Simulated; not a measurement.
A plane-wave DFT run (scalar-relativistic PAW potentials unless the input names others): input and command.

```yaml
crystal:
  lattice:
    - [0.0, 3.05829, 3.05829]
    - [3.05829, 0.0, 3.05829]
    - [3.05829, 3.05829, 0.0]
  atoms:
    - { symbol: Na, position: [0.0, 0.0, 0.0], spin: 2.0 }
    - { symbol: Cl, position: [0.5, 0.5, 0.5] }
basis:
  ecutwfc: 420
kpoints:
  mp_grid: { grid: [8, 8, 8] }
hamiltonian:
  xc: pbesol
scf:
  occupations: { method: gaussian, width: 0.05 }
  max_iter: 60
output:
  forces: true
  eigenvalues: true
  stress: true
```

```bash
dft run input.yaml --threads 1 --pin off --max-ram 1228MiB --backend cpu --events-out ev --progress --plain --runs-dir out
```

Will this input run?

The program refuses it, because of a moment without spin polarisation (crystal.atoms[0].spin: not typed → 2.0). Without that key it is accepted.

Abridged log:
```
Error: inconsistent input (magnetization.spin_polarized): false but per-atom `spin:`, `per_species`, `initial_magnetization`, `magnetic_field`, or `spin_locking` is set
```